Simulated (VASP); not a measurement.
Runs of VASP 6.6.1 on SiC (Moissanite 3C). Symmetry: F-43m, No. 216, cubic system. Conventional cell: a = 4.358 Å, b = 4.358 Å, c = 4.358 Å, α = 90.00°, β = 90.00°, γ = 90.00°. Si (site symmetry -43m) has 4 C at 1.89 Å as nearest neighbours. C (site symmetry -43m) is surrounded by 4 Si at 1.89 Å. 

| task | level | potentials or basis | cell | k mesh | cutoff (eV) | grid for exact exchange (PRECFOCK) | exchange at q = 0 | mesh quality | gap on the mesh (eV) | pressure (GPa) | relaxed volume (Å³/atom) |
| --- | --- | --- | --- | --- | --- | --- | --- | --- | --- | --- | --- |
| relaxation of cell and atoms | PW91 | VASP PAW PBE potentials, release 64 (Si, C) | relaxed | 10 × 10 × 10 | 600 | - | - | not flagged | (c) | 0.0 | 10.50 |
| relaxation of cell and atoms | LDA | VASP PAW LDA potentials, release 64 (Si, C) | relaxed | 10 × 10 × 10 | 600 | - | - | not flagged | (a) | 0.0 | 10.15 |
| band structure | AM05 | VASP PAW PBE potentials, release 64 (Si, C) | as given | 10 × 10 × 10 | 520 | - | - | not flagged | 1.23 | -0.3 | - |
| relaxation of cell and atoms | PBEsol | VASP PAW PBE potentials, release 64 (Si, C) | relaxed | 10 × 10 × 10 | 600 | - | - | not flagged | 1.23 | 0.0 | - |
| band structure | r2SCAN0 | VASP PAW PBE potentials, release 64 (Si, C) | as given | 5 × 5 × 5 | 520 | Fast | truncated | coarse | - | -3.8 | - |
| band structure | HSEsol | VASP PAW PBE potentials, release 64 (Si, C) | as given | 5 × 5 × 5 | 520 | Fast | - | coarse | - | -3.7 | - |
| band structure | LAK | VASP PAW PBE potentials, release 64 (Si, C) | as given | 10 × 10 × 10 | 520 | - | - | not flagged | 2.18 | 1.3 | - |
| band structure | PBEsol | VASP PAW PBE potentials, release 64 (Si, C) | as given | 10 × 10 × 10 | 520 | - | - | not flagged | 1.23 | (b) | - |

Alike in all rows: no spin polarisation; smearing fermi-dirac 0.05 eV.

**Question.** Fill in the values left out.

**Answer.** (a) 1.29; (b) 0.2; (c) 1.41.

Caveats: some runs use coarse meshes; the PAW data sets were made with another functional, which shifts forces and pressure a little (some runs); the relaxation stopped at its first step, so nothing moved (some runs).

A k mesh can miss the band edges.

Runs at the PBE level aren't shown here.

Timing: 8 timed runs behind this (inputs of 2 atoms) took 13 s to 9.2 min of wall time each (median 23 s), on one MPI rank of Intel Xeon Platinum 8375C (Ice Lake) or Intel Xeon Platinum 8488C (Sapphire Rapids). Among them: PBEsol cell relaxation, 13 s; PBEsol band structure, 15 s; PW91 cell relaxation, 21 s; LDA cell relaxation, 24 s; HSEsol band structure, 2.4 min; r2SCAN0 band structure, 9.2 min. Launch command: `mpirun -np 1 vasp_std > vasp.out`. Each time covers all that its run computed. The hosts were shared with other jobs, which can slow a run.
